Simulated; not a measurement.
Crystal: HgF2.

```
Hg F
1.0
     0.00000    2.77000    2.77000
     2.77000    0.00000    2.77000
     2.77000    2.77000    0.00000
Hg F
1 2
Direct
  0.00000 0.00000 0.00000
  0.75000 0.75000 0.75000
  0.25000 0.25000 0.25000
```

Base run:

```yaml
Program: an electronic-structure code
Functional: HSE06
Potentials_or_basis: built-in PAW
Cutoff: "420 eV (not typed: the program's choice for these potentials)"
k_mesh: 6 × 6 × 6
Occupations: fermi-dirac, width 0.05 eV
Spin: no spin polarisation
```

Its results: band gap on the k mesh 2.90 eV, direct; pressure 1.4 GPa.

Q: The run is repeated on the same cell with these changes: functional from HSE06 to PBE0. What comes out?

A: Band gap on the k mesh 3.64 eV, direct; pressure 1.2 GPa.

Caveats: spin-orbit coupling is left out, which moves the levels of the heavy elements; the PAW data sets come from PBE, with cores solved anew for the run's functional, which leaves a small shift of forces and pressure; the thresholds are loose for stress.

Wall times with 3 atoms in the input: PBE0 band structure, 53 s; HSE06 band structure, 81 s. They ran on one NVIDIA H100 GPU, with 2 threads of AMD EPYC 7R13 (Zen 3). This isn't a like-for-like benchmark. The hosts were shared with other jobs. The program was a development build.
